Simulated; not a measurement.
Which element?

Cell vectors (Å):

```
3.2320 0.0000 0.0000
0.0000 3.2320 0.0000
0.0000 0.0000 3.2320
```

| atom | a | b | c |
| --- | --- | --- | --- |
| Zr | 0.5000 | 0.5000 | 0.5000 |
| X | 0.0000 | 0.0000 | 0.0000 |

The calculation used PBEsol, all-electron LAPW, scalar-relativistic. k mesh 14×14×14, strains of ±0.005, Fermi-Dirac smearing of 0.080 eV.

Elastic constants of a crystal by Kohn-Sham DFT: slopes of the stress over finite engineering strains of the given cell, Voigt indices, Cartesian axes as in the cell vectors.

```csv
index,elastic (GPa)
11,356.7
12,119.2
44,67.1
```

Q: All X atoms are one element. Which one was computed?

A: Ru; the crystal is ZrRu (Pm-3m).

Caveats: responses of metals move with mesh and smearing; the softest shear constant rests on one k mesh, and a soft shear can herald a distortion on cooling.

The PBEsol elastic-constant run behind this (2 atoms in its input) took 5.8 min of wall time on one thread of Intel Xeon Platinum 8488C (Sapphire Rapids), with a peak memory of 1.5 GiB. The host was shared, and the program was a development build.
